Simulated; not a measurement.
A relaxation computed with an electronic-structure code, from input to last step.

```yaml
crystal:
  lattice:
    - [0.0, 1.9391614227, 1.9391614227]
    - [1.9391614227, 0.0, 1.9391614227]
    - [1.9391614227, 1.9391614227, 0.0]
  atoms:
    - { symbol: Pd, position: [0.0, 0.0, 0.0] }
basis:
  ecutwfc: 420
kpoints:
  mp_grid: { grid: [18, 18, 18] }
hamiltonian:
  xc: pbesol
scf:
  occupations: { method: gaussian, width: 0.1 }
output:
  forces: true
  stress: true
  eigenvalues: true
relax:
  adjacent_minimum: "off"
  f_tol: 0.01
  max_steps: 60
  cell: { stress_tol: 0.1 }
```

```bash
dft run input.yaml --threads 1 --pin off --max-ram 2560MiB --backend cpu --events-out ev --progress --plain --runs-dir out
```

Theory: DFT PBEsol, scalar-relativistic, plane waves, PAW.

Of 4 frames 3 are shown, positions in Å and forces in eV/Å; the SCF threshold varies from step to step. Steps run on the plane waves of an earlier cell, with a Pulay correction in the pressure. The basis is chosen afresh for the last frame, the zero of the energies, and at times for earlier ones too; energy and pressure step there, also at an unchanged geometry.

```xyz
1
Lattice="0.0000 1.9392 1.9392 1.9392 0.0000 1.9392 1.9392 1.9392 0.0000" Properties=species:S:1:pos:R:3:forces:R:3 pbc="T T T" step=1 free_energy_over_end_meV_per_atom=0.06 pressure_GPa=-0.52
Pd    0.0000    0.0000    0.0000    0.0000    0.0000    0.0000
1
Lattice="0.0000 1.9363 1.9363 1.9363 0.0000 1.9363 1.9363 1.9363 0.0000" Properties=species:S:1:pos:R:3:forces:R:3 pbc="T T T" step=2 free_energy_over_end_meV_per_atom=0.01 pressure_GPa=0.38
Pd    0.0000    0.0000    0.0000    0.0000    0.0000    0.0000
1
Lattice="0.0000 1.9375 1.9375 1.9375 0.0000 1.9375 1.9375 1.9375 0.0000" Properties=species:S:1:pos:R:3:forces:R:3 pbc="T T T" step=4 free_energy_over_end_meV_per_atom=0.00 pressure_GPa=0.00
Pd    0.0000    0.0000    0.0000    0.0000    0.0000    0.0000
```

It took 19 s on 1 thread of AMD EPYC (Zen 3) (shared host), peak memory 0.34 GiB.